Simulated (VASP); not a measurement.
# BaZrO3 (Pm-3m) in VASP: further runs

One crystal, BaZrO3, is run at these levels: PBEsol; tasks: single point.

Everything below comes from runs of VASP 6.6.1. Logs are shortened: lines on timing, memory, paths and dates and some standing lists are left out, and cuts for length are marked.

**1. Starting point**

Symmetry: Pm-3m, No. 221, cubic system. The conventional cell has a = 4.189 Å, b = 4.189 Å, c = 4.189 Å, α = 90.00°, β = 90.00°, γ = 90.00°. Ba (site symmetry m-3m) is surrounded by 12 O at 2.96 Å. Zr (site symmetry m-3m) is surrounded by 6 O at 2.09 Å. O (site symmetry 4/mmm) has 2 Zr at 2.09 Å as nearest neighbours.

The cell is a database's computed one.

**2. Single point, PBEsol**

Contents of INCAR:

```
PREC = Accurate
ENCUT = 700
EDIFF = 1E-6
ISMEAR = 0
SIGMA = 0.02
LREAL = F
LASPH = T
NELM = 60
ALGO = Normal
ISIF = 2
LWAVE = F
LCHARG = T
GGA = PS
LELF = T
LVHAR = T
```

Contents of KPOINTS:

```
Automatic mesh
0
Gamma
  6 6 6
```

Contents of POSCAR:

```
BaZrO3
1.0
    4.1893600000      0.0000000000      0.0000000000
    0.0000000000      4.1893600000      0.0000000000
    0.0000000000      0.0000000000      4.1893600000
Ba Zr O
1 1 3
Direct
    0.0000000000      0.0000000000      0.0000000000
    0.5000000000      0.5000000000      0.5000000000
    0.5000000000      0.0000000000      0.5000000000
    0.5000000000      0.5000000000      0.0000000000
    0.0000000000      0.5000000000      0.5000000000
```

Potentials or basis: VASP PAW PBE potentials, release 64 (Ba_sv, Zr_sv, O).

Run with:

```
> cat potpaw_PBE.64/Ba_sv/POTCAR potpaw_PBE.64/Zr_sv/POTCAR potpaw_PBE.64/O/POTCAR > POTCAR
> mpirun -np 1 vasp_std > vasp.out
```

OUTCAR:

```text
PREC = Accurate
   ENCUT = 700
   EDIFF = 1E-6
   ISMEAR = 0
   LREAL = F
   LASPH = T
   NELM = 60
   ISIF = 2
   GGA = PS

 ion  position               nearest neighbor table
   1  0.000  0.000  0.000-   3 2.96   4 2.96   5 2.96   3 2.96   5 2.96   4 2.96   5 2.96   5 2.96
                             3 2.96   4 2.96   3 2.96   4 2.96   2 3.63   2 3.63   2 3.63   2 3.63
   2  0.500  0.500  0.500-   3 2.09   4 2.09   5 2.09   4 2.09   3 2.09   5 2.09   1 3.63   1 3.63
                             1 3.63   1 3.63   1 3.63   1 3.63   1 3.63   1 3.63
   3  0.500  0.000  0.500-   2 2.09   2 2.09   1 2.96   1 2.96   1 2.96   1 2.96
   4  0.500  0.500  0.000-   2 2.09   2 2.09   1 2.96   1 2.96   1 2.96   1 2.96
   5  0.000  0.500  0.500-   2 2.09   2 2.09   1 2.96   1 2.96   1 2.96   1 2.96

  LATTYP: Found a simple cubic cell.
 ALAT       =     4.1893600000

  Lattice vectors:

 A1 = (   4.1893600000,   0.0000000000,   0.0000000000)
 A2 = (   0.0000000000,   4.1893600000,   0.0000000000)
 A3 = (   0.0000000000,   0.0000000000,   4.1893600000)

Analysis of symmetry for initial positions (statically):
=====================================================================
 Subroutine PRICEL returns:
 Original cell was already a primitive cell.

 Routine SETGRP: Setting up the symmetry group for a
 simple cubic supercell.

 Subroutine GETGRP returns: Found 48 space group operations
 (whereof 48 operations were pure point group operations)
 out of a pool of 48 trial point group operations.

The static configuration has the point symmetry O_h .

Analysis of symmetry for dynamics (positions and initial velocities):
=====================================================================
 Subroutine PRICEL returns:
 Original cell was already a primitive cell.

 Routine SETGRP: Setting up the symmetry group for a
 simple cubic supercell.

 Subroutine GETGRP returns: Found 48 space group operations
 (whereof 48 operations were pure point group operations)
 out of a pool of 48 trial point group operations.

The dynamic configuration has the point symmetry O_h .

 Subroutine INISYM returns: Found 48 space group operations
 (whereof 48 operations are pure point group operations),
 and found     1 'primitive' translations

----------------------------------------------------------------------------------------

                                     Primitive cell

  volume of cell :      73.5264

  direct lattice vectors                    reciprocal lattice vectors
     4.189360000  0.000000000  0.000000000     0.238699945  0.000000000  0.000000000
     0.000000000  4.189360000  0.000000000     0.000000000  0.238699945  0.000000000
     0.000000000  0.000000000  4.189360000     0.000000000  0.000000000  0.238699945

  length of vectors
     4.189360000  4.189360000  4.189360000     0.238699945  0.238699945  0.238699945

  position of ions in fractional coordinates (direct lattice)
     0.000000000  0.000000000  0.000000000
     0.500000000  0.500000000  0.500000000
     0.500000000  0.000000000  0.500000000
     0.500000000  0.500000000  0.000000000
     0.000000000  0.500000000  0.500000000

  ion indices of the primitive-cell ions
   primitive index   ion index
                 1           1
                 2           2
                 3           3
                 4           4
                 5           5

----------------------------------------------------------------------------------------

 KPOINTS: Automatic mesh

Automatic generation of k-mesh.
 Grid dimensions read from file:
 generate k-points for:    6    6    6

 Generating k-lattice:

  Cartesian coordinates                     Fractional coordinates (reciprocal lattice)
     0.039783324  0.000000000  0.000000000     0.166666667  0.000000000  0.000000000
     0.000000000  0.039783324  0.000000000     0.000000000  0.166666667  0.000000000
     0.000000000  0.000000000  0.039783324     0.000000000  0.000000000  0.166666667

  Length of vectors
     0.039783324  0.039783324  0.039783324

  Shift w.r.t. Gamma in fractional coordinates (k-lattice)
     0.000000000  0.000000000  0.000000000

 Subroutine IBZKPT returns following result:
 ===========================================

 Found     20 irreducible k-points:

 Following reciprocal coordinates:
            Coordinates               Weight
  0.000000  0.000000  0.000000      1.000000
  0.166667  0.000000  0.000000      6.000000
  0.333333  0.000000  0.000000      6.000000
  0.500000  0.000000  0.000000      3.000000
  0.166667  0.166667  0.000000     12.000000
  0.333333  0.166667  0.000000     24.000000
[... 12 lines left out ...]
  0.500000  0.500000  0.333333      6.000000
  0.500000  0.500000  0.500000      1.000000
   k-points           NKPTS =     20   k-points in BZ     NKDIM =     20   number of bands    NBANDS=     24
   number of dos      NEDOS =    301   number of ions     NIONS =      5
   total plane-waves  NPLWV =  46656
   dimension x,y,z NGX =    36 NGY =   36 NGZ =   36
   dimension x,y,z NGXF=    72 NGYF=   72 NGZF=   72
   ions per type =               1   1   3
   NGX,Y,Z   is equivalent  to a cutoff of  14.29, 14.29, 14.29 a.u.
   NGXF,Y,Z  is equivalent  to a cutoff of  28.57, 28.57, 28.57 a.u.
 SYSTEM =  unknown system
   PREC   = accura    normal or accurate (medium, high low for compatibility)
   ISTART =      0    job   : 0-new  1-cont  2-samecut
   ICHARG =      2    charge: 1-file 2-atom 10-const
   ISPIN  =      1    spin polarized calculation?
   LNONCOLLINEAR =      F non collinear calculations
   LSORBIT =      F    spin-orbit coupling
   LASPH  =      T    aspherical Exc in radial PAW
   ENCUT  =  700.0 eV  51.45 Ry    7.17 a.u.   9.04  9.04  9.04*2*pi/ulx,y,z
   NELM   =     60;   NELMIN=  2; NELMDL= -5     # of ELM steps
   EDIFF  = 0.1E-05   stopping-criterion for ELM
   LREAL  =      F    real-space projection
   EDIFFG = 0.1E-04   stopping-criterion for IOM
   NSW    =      0    number of steps for IOM
   IBRION =     -1    ionic relax: 0-MD 1-quasi-New 2-CG
   NFREE  =      0    steps in history (QN), initial steepest desc. (CG)
   ISIF   =      2    stress and relaxation
   ISYM   =      2    0-nonsym 1-usesym 2-fastsym
   POTIM  = 0.5000    time-step for ionic-motion
   TEBEG  =    0.0;   TEEND  =   0.0 temperature during run
   PSTRESS=    0.0 pullay stress
   NELECT =      40.0000    total number of electrons
   NUPDOWN=      -1.0000    fix difference up-down
   EMIN   =  10.00;   EMAX   =-10.00  energy-range for DOS
   EFERMI =   0.00;   METHOD = LEGACY
   ISMEAR =     0;   SIGMA  =   0.02  broadening in eV -4-tet -1-fermi 0-gaus
   EFERMI_NEDOS =   21; number of points for ismear=-14 and -15
   IALGO  =     38    algorithm
   IMIX   =      4    mixing-type and parameters
     AMIX     =   0.40;   BMIX     =  1.00
     AMIX_MAG =   1.60;   BMIX_MAG =  1.00
  volume/ion in A,a.u.               =      14.71        99.24
  Fermi-wavevector in a.u.,A,eV,Ry     =   1.336433  2.525492 24.300724  1.786053
  Thomas-Fermi vector in A             =   2.465060
   LORBIT       =      0    0 simple, 1 ext, 2 COOP (PROOUT), +10 PAW based schemes
   GGA     = PS    functional components
   LHFCALC =     F    Hartree Fock is set to
   AEXX    =    0.0000 exact exchange contribution
   IVDW    =     0    specifies the selected vdW correction
   LEPSILON=     F    determine dielectric tensor
   LRPA    =     F    only Hartree local field effects (RPA)
 non-spin polarized calculation
 Gauss-broadening in eV      SIGMA  =   0.02
  energy-cutoff  :      700.00
  volume of cell :       73.53
 maximum number of plane-waves:      3136
   NGX = 19   NGY = 19   NGZ = 19

 number of electron      40.0000009 magnetization

 Free energy of the ion-electron system (eV)
  ---------------------------------------------------
  ext. energy  EPLUGINS =         0.00000000
  ---------------------------------------------------
  free energy    TOTEN  =       -43.63781388 eV

  energy without entropy =      -43.63781388  energy(sigma->0) =      -43.63781388

 E-fermi :   3.7437     XC(G=0): -11.0285

 val. band max:        3.6409083342   @ k =   0.5000   0.5000   0.5000
 cond. band min:       6.7532732499   @ k =   0.0000   0.0000   0.0000
 fundamental gap:      3.1123649156
 Fermi energy:         3.7436670721

 k-point     1 :       0.0000    0.0000    0.0000
  band No.  band energies     occupation
      1     -43.2246      2.00000
      2     -21.5929      2.00000
      3     -21.4367      2.00000
      4     -21.4367      2.00000
      5     -21.4367      2.00000
      6     -12.6481      2.00000
[... 16 lines left out ...]
     23       6.7533      0.00000
     24       8.1879      0.00000

 k-point     2 :       0.1667    0.0000    0.0000
  band No.  band energies     occupation
      1     -43.2238      2.00000
      2     -21.6670      2.00000
      3     -21.4348      2.00000
      4     -21.4348      2.00000
      5     -21.4119      2.00000
      6     -12.6559      2.00000
[... 16 lines left out ...]
     23       7.3758      0.00000
     24       8.6346      0.00000

 k-point     3 :       0.3333    0.0000    0.0000
  band No.  band energies     occupation
      1     -43.2221      2.00000
      2     -21.7966      2.00000
      3     -21.4312      2.00000
      4     -21.4312      2.00000
      5     -21.3757      2.00000
      6     -12.7653      2.00000
[... 16 lines left out ...]
     23       8.6209      0.00000
     24       9.5302      0.00000
[... 406 lines left out ...]
 k-point    19 :       0.5000    0.5000    0.3333
  band No.  band energies     occupation
      1     -43.2153      2.00000
      2     -21.6774      2.00000
      3     -21.6774      2.00000
      4     -21.6145      2.00000
      5     -21.4678      2.00000
      6     -11.6919      2.00000
[... 16 lines left out ...]
     23       9.7081      0.00000
     24      10.5525      0.00000

 k-point    20 :       0.5000    0.5000    0.5000
  band No.  band energies     occupation
      1     -43.2144      2.00000
      2     -21.6749      2.00000
      3     -21.6749      2.00000
      4     -21.6749      2.00000
      5     -21.4584      2.00000
      6     -11.4007      2.00000
[... 16 lines left out ...]
     23       9.5517      0.00000
     24      10.6508      0.00000

------------------------ aborting loop because EDIFF is reached ----------------------------------------

  FORCE on cell =-STRESS in cart. coord.  units (eV):
  Direction    XX          YY          ZZ          XY          YZ          ZX
  --------------------------------------------------------------------------------------
  -------------------------------------------------------------------------------------
  Total       -0.0052913     -0.0052913     -0.0052913      0.0000000     -0.0000000      0.0000000
  in kB       -0.1152991     -0.1152991     -0.1152991      0.0000000     -0.0000000      0.0000000
  external PRESSURE =      -0.1152991 kB  Pullay stress =       0.0000000 kB

 VOLUME and BASIS-vectors are now :
 -----------------------------------------------------------------------------
  energy-cutoff  :      700.00
  volume of cell :       73.53
      direct lattice vectors                 reciprocal lattice vectors
     4.189360000  0.000000000  0.000000000     0.238699945  0.000000000  0.000000000
     0.000000000  4.189360000  0.000000000     0.000000000  0.238699945  0.000000000
     0.000000000  0.000000000  4.189360000     0.000000000  0.000000000  0.238699945

 POSITION                                       TOTAL-FORCE (eV/Angst)
 -----------------------------------------------------------------------------------
      0.00000      0.00000      0.00000         0.000000      0.000000      0.000000
      2.09468      2.09468      2.09468         0.000000      0.000000      0.000000
      2.09468      0.00000      2.09468         0.000000      0.000000      0.000000
      2.09468      2.09468      0.00000         0.000000      0.000000      0.000000
      0.00000      2.09468      2.09468         0.000000      0.000000      0.000000
 -----------------------------------------------------------------------------------
    total drift:                                0.000000      0.000000      0.000000

  FREE ENERGIE OF THE ION-ELECTRON SYSTEM (eV)
  ---------------------------------------------------
  free  energy   TOTEN  =       -43.6378138753 eV

  energy  without entropy=      -43.6378138753  energy(sigma->0) =      -43.63781388
```

Wall time 39 s (1 thread of AMD EPYC 9R14 (Zen 4), shared host); peak memory 0.21 GiB.

What came out:

```
Free energy            : -43.6378 eV
Pressure               : 0.0 GPa
Band gap on the k mesh : 3.11 eV, indirect (least direct gap 3.33 eV)
```

Levels at points of the mesh, in eV from the valence-band top:
```
           k point  band 18  band 19  band 20  band 21  band 22  band 23
(0.00, 0.00, 0.00)    -0.22    -0.22    -0.22     3.11     3.11     3.11
(0.50, 0.00, 0.00)    -1.72    -0.45    -0.45     3.57     5.70     5.70
(0.50, 0.50, 0.00)    -0.94    -0.79    -0.08     5.66     5.66     6.43
(0.50, 0.50, 0.50)     0.00     0.00     0.00     5.91     5.91     5.91
```

Caveat: the PAW data sets were made with another functional, which shifts forces and pressure a little; spin-orbit coupling is left out, which moves the levels of the heavy elements.

**3. Single point, PBEsol**

Changes to INCAR since step 2:

```diff
@@ -1,3 +1,3 @@
 PREC = Accurate
-ENCUT = 700
+ENCUT = 520
 EDIFF = 1E-6
```

Contents of KPOINTS:

```
Automatic mesh
0
Gamma
  8 8 8
```

POSCAR is that of step 2.

Potentials or basis: VASP PAW PBE potentials, release 64 (Ba_sv, Zr_sv, O).

Run with:

```
> cat potpaw_PBE.64/Ba_sv/POTCAR potpaw_PBE.64/Zr_sv/POTCAR potpaw_PBE.64/O/POTCAR > POTCAR
> mpirun -np 1 vasp_std > vasp.out
```

Run time: 43 s. Hardware: 1 thread of AMD EPYC 9R14 (Zen 4), shared host; peak memory 0.18 GiB.

Results (log left out):

```
Free energy            : -43.6233 eV
Pressure               : 0.1 GPa
Band gap on the k mesh : 3.11 eV, indirect (least direct gap 3.33 eV)
```

Levels at points of the mesh, in eV from the valence-band top:
```csv
k point,band 18,band 19,band 20,band 21,band 22,band 23
"(0.00, 0.00, 0.00)",-0.22,-0.22,-0.22,3.11,3.11,3.11
"(0.50, 0.00, 0.00)",-1.72,-0.45,-0.45,3.57,5.70,5.70
"(0.50, 0.50, 0.00)",-0.94,-0.79,-0.08,5.66,5.66,6.43
"(0.50, 0.50, 0.50)",0.00,0.00,0.00,5.91,5.91,5.91
```

Caveat: the PAW data sets were made with another functional, which shifts forces and pressure a little; spin-orbit coupling is left out, which moves the levels of the heavy elements.
